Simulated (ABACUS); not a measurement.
LaAs under changes of volume

One of the cells (29.090 Å³/atom); the others are scaled copies at fixed shape and fractional positions:

```
La As
1.0
     0.00000    3.07550    3.07550
     3.07550    0.00000    3.07550
     3.07550    3.07550    0.00000
La As
1 1
Direct
  0.50000 0.50000 0.50000
  0.00000 0.00000 0.00000
```

* Program: ABACUS 3.10.1
* Functional: PBE
* Potentials or basis: PseudoDojo NC SR 0.4.1 PBE standard
* Cutoff: 1510 eV
* Density cutoff: 6041 eV
* Basis: TZDP LCAO (the cutoffs set its grid)
* k mesh: 8 × 8 × 8
* Occupations: fermi-dirac, width 0.05 eV
* Spin: no spin polarisation

```csv
volume (Å³/atom),energy over the lowest point (meV/atom),pressure (GPa)
27.345,?,?
27.927,28.07,4.9
28.508,13.14,3.3
29.090,4.09,1.8
29.672,0.00,0.4
30.254,0.78,-0.8
30.836,6.04,-2.0
```

Question: What does the run at 27.345 Å³/atom give?

Answer: Energy over the lowest point 49.27 meV/atom; pressure 6.7 GPa.

Worked out: A Birch-Murnaghan fit of order 3 (a polynomial in V^(-2/3)) to the other rows has its minimum at 29.86 Å³/atom with B0 = V·E''(V) = 66 GPa and B' = 3.3. It gives 49.06 meV/atom at 27.345 Å³/atom, against the run's 49.27, and -dE/dV = 6.7 GPa, against 6.7.

Energies are extrapolated to zero smearing.

Caveats: the atomic orbitals were generated for these runs and aren't a published set; the basis of atomic orbitals isn't converged, which shifts pressures, moduli and gaps.

Run times: 7 timed runs behind this (PBE equation of state; inputs of 2 atoms) took 10 to 12 s of wall time each (median 11 s), on 4 MPI ranks of AMD EPYC 7B13 (Zen 3). Launch command: `OMP_NUM_THREADS=1 mpirun -np 4 abacus > log`. The hosts were shared with other jobs.
